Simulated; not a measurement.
A crystal relaxed with r2SCAN in a plane-wave code has space group Fm-3m (No. 225) and a = 8.182 Å.

```tsv
atom	site	x	y	z
K	8c	0.2500	0.7500	0.7500
Xx	4a	0.0000	0.0000	0.0000
```

r2SCAN gives an indirect gap of 2.59 eV, from L to Γ; the least direct gap is 2.64 eV at Γ. With HSE06 the valence top lies at L and the conduction bottom at Γ, 2.94 eV higher; the smallest vertical gap, at Γ, is 2.98 eV. Meshes: r2SCAN 6×6×6, HSE06 4×4×4. r2SCAN's ε∞ is 3.2 in all directions.

Question: Which element is Xx?
A. S
B. O
C. Te
D. Se

Answer: C. Xx is Te: a 3-atom cell of K2Te started from a crystallographic database. Around K lie 4 Te at 3.54 Å; around Te lie 8 K at 3.54 Å.

Calculated for a static, non-magnetic cell.

Spin-orbit coupling is left out, which matters wherever the heavy atoms make up the band edges.

The meshes of the hybrids are coarse, so their gaps aren't converged to the digits shown.

Run times: 8 timed runs behind this (inputs of 3 atoms) took 1.5 to 77 s of wall time each (median 9.1 s), on 2 threads of Intel Xeon Platinum 8488C (Sapphire Rapids). The hosts were shared with other jobs. The program was a development build.
